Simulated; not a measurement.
# CaGaSi: strain energy, fitted

CaGaSi, P-6m2, a = 4.149 Å, c = 4.365 Å. The structure is a Materials Project entry; whether it is the stable form wasn't checked. The program: PBE, PAW, 420 eV, Γ-centred 12×12×10 mesh on 3 atoms, Gaussian smearing 0.10 eV; no spin polarisation. Series: shear of c along a, cell held, atoms relaxed; x is the strain in per cent (engineering shear). y is the free energy over the unstrained cell, V0 = 21.693 Å³/atom. Symmetry makes y even in x.

```
x (%) y (meV/atom)
  0.0          0.00
  1.5          0.54
  3.0          2.16
  4.5             ?
  6.0          8.67
  9.0         19.58
```

Fit y = c2 x² + c4 x⁴ to the other rows, turn c2 into a modulus, and predict the missing energy.

Least squares on the rows shown. y = 0.24007 x² + 2.0514×10⁻⁵ x⁴. In eV per unit strain² c2 is 2.401; this is the shear stiffness (E = ½ C V0 γ²): 2 × 2.401 × 160.2 / (21.693) = 35 GPa. At x = 4.5 the fit asked for gives 4.87 meV/atom. The run gave 4.87 meV/atom, the same to the digits shown.

Wall-clock times with 3 atoms in the input, where recorded: PBE single point, 9.4 s; PBE relaxation (5 runs), 1.8 to 2 min each. They ran on one thread (processor not recorded). The times give a sense of scale, and aren't a controlled comparison. The program was a development build.
